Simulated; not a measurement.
## Band structure of YSb

```
CELL_PARAMETERS angstrom
0.00000 3.09500 3.09500
3.09500 0.00000 3.09500
3.09500 3.09500 0.00000
ATOMIC_POSITIONS crystal
Y 0.50000 0.50000 0.50000
Sb 0.00000 0.00000 0.00000
```

Atom numbers follow the list: Y1, Sb2.

The cell is COD entry 1537612, as deposited and not checked against the literature; nothing was relaxed. It differs from other determinations.

The calculation used an electronic-structure code, DFT, PBE, all-electron LAPW, Dirac equation with spin-orbit coupling.

Numerical set-up: a Γ-centred 11×11×11 k mesh, Fermi–Dirac smearing of 0.03 eV, basis error target 1 meV/atom, no spin polarisation.

Points in fractions of the reciprocal vectors of this cell: Γ (0, 0, 0), X (0.5, 0, 0.5), U (0.625, 0.25, 0.625), K (0.375, 0.375, 0.75), L (0.5, 0.5, 0.5), W (0.5, 0.25, 0.75). The path joins them by straight lines in the order Γ–X–U–K–Γ–L–W–X; legs that retrace an earlier one aren't tabulated. Energies are in eV from the Fermi level.

Q: Metal or insulator at this level of theory?

A: No gap opens: metallic or semimetallic.

Q: Tabulate bands 48 to 53, counted from the lowest band of the run, along the path.

A: 
```tsv
k (1/Å)	point	band 48	band 49	band 50	band 51	band 52	band 53
0.00	Γ	0.90	0.90	0.90	1.00	1.00	1.00
0.20		-0.09	0.21	0.21	0.81	0.81	1.67
0.41		-0.64	-0.29	-0.29	0.35	0.35	1.86
0.61		-0.93	-0.54	-0.54	-0.10	-0.10	2.11
0.81		-1.03	-0.61	-0.61	-0.40	-0.40	2.33
1.02	X	-1.05	-0.61	-0.61	-0.51	-0.51	2.43
1.09		-1.21	-0.78	-0.78	-0.26	-0.26	2.50
1.16		-1.56	-0.93	-0.93	0.04	0.04	2.70
1.23		-1.97	-1.09	-1.09	0.33	0.33	3.01
1.30		-2.37	-1.25	-1.25	0.64	0.64	3.19
1.37	U	-2.66	-1.41	-1.41	0.97	0.97	3.05
1.50		-2.60	-1.60	-1.60	1.32	1.32	2.86
1.62		-2.45	-1.84	-1.84	1.85	1.85	2.44
1.75		-2.45	-1.84	-1.84	1.85	1.85	2.44
1.87		-2.60	-1.60	-1.60	1.32	1.32	2.86
2.00	K	-2.66	-1.41	-1.41	0.97	0.97	3.05
2.21		-2.40	-1.70	-1.70	2.15	2.15	2.51
2.43		-1.88	-1.59	-1.59	1.93	1.93	2.68
2.64		-1.23	-0.97	-0.97	1.45	1.45	2.07
2.86		-0.28	-0.04	-0.04	1.13	1.13	1.45
3.07	Γ	0.90	0.90	0.90	1.00	1.00	1.00
3.25		-0.05	0.13	0.13	1.19	1.19	1.21
3.42		-0.92	-0.66	-0.66	1.52	1.52	1.53
3.60		-1.52	-1.25	-1.25	1.90	1.90	2.02
3.78		-1.88	-1.61	-1.61	2.39	2.39	2.55
3.95	L	-2.00	-1.74	-1.74	2.80	2.80	2.82
4.09		-2.03	-1.75	-1.75	2.57	2.57	2.76
4.24		-2.15	-1.74	-1.74	2.36	2.36	2.45
4.38		-2.32	-1.76	-1.76	2.11	2.11	2.27
4.53		-2.44	-1.95	-1.95	2.06	2.06	2.26
4.67	W	-2.41	-2.23	-2.23	2.20	2.20	2.30
4.77		-2.32	-2.10	-2.10	1.68	1.68	2.67
4.87		-2.06	-1.79	-1.79	1.07	1.07	2.65
4.97		-1.69	-1.37	-1.37	0.47	0.47	2.61
5.07		-1.30	-0.93	-0.93	-0.09	-0.09	2.52
5.18	X	-1.05	-0.61	-0.61	-0.51	-0.51	2.43
```

The run behind this (2 atoms in its input) needed 3 min on one thread of Arm Neoverse V1, with a peak memory of 0.61 GiB. Launch command: `dft run input.yaml --threads 1 --pin off --max-ram 2048MiB --backend cpu --events-out ev --progress --plain --runs-dir out`. The host was shared, and the program was a development build.
